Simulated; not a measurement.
**TaN: strain energy, fitted**

TaN, P6/mmm, a = 5.239 Å, c = 2.905 Å. This isn't the usual stable structure of the compound. The program: r2SCAN, PAW, 500 eV, Γ-centred 12×12×12 mesh on 6 atoms, Gaussian smearing 0.10 eV; no spin polarisation. Series: biaxial strain in the a-b plane, c and atoms relaxed; x is the strain in per cent. y is the free energy over the unstrained cell, V0 = 11.509 Å³/atom.

| x (%) | y (meV/atom) |
| --- | --- |
| -6.0 | 137.67 |
| -4.0 | 61.55 |
| -2.0 | 15.24 |
| 0.0 | 0.00 |
| 2.0 | 14.60 |
| 4.0 | 56.69 |
| 6.0 | ? |

Question: Fit y = c2 x² + c3 x³ to the other rows, turn c2 into a modulus, and predict the missing energy.

Answer: Least squares on the rows shown. y = 3.6703 x² − 0.027511 x³. In eV per unit strain² c2 is 36.70; M is the biaxial modulus (E = M V0 ε²): 36.70 × 160.2 / (11.509) = 511 GPa. At x = 6.0 the fit asked for gives 126.19 meV/atom. The run gave 123.39 meV/atom, so the fit is 2.80 meV/atom too high, 2 % of the span of the series, against an rms of 0.55 meV/atom on the fitted rows. The row lies outside the fitted range. With a term in x⁴ added, a fit to the same known rows predicts 121.38 meV/atom, a smaller miss on the other side.

Spin–orbit coupling is left out, which can shift energies with elements as heavy as these.

Cost: 7 runs of about 11 core-minutes in all, on Intel Xeon Platinum 8488C (Sapphire Rapids) (shared hosts).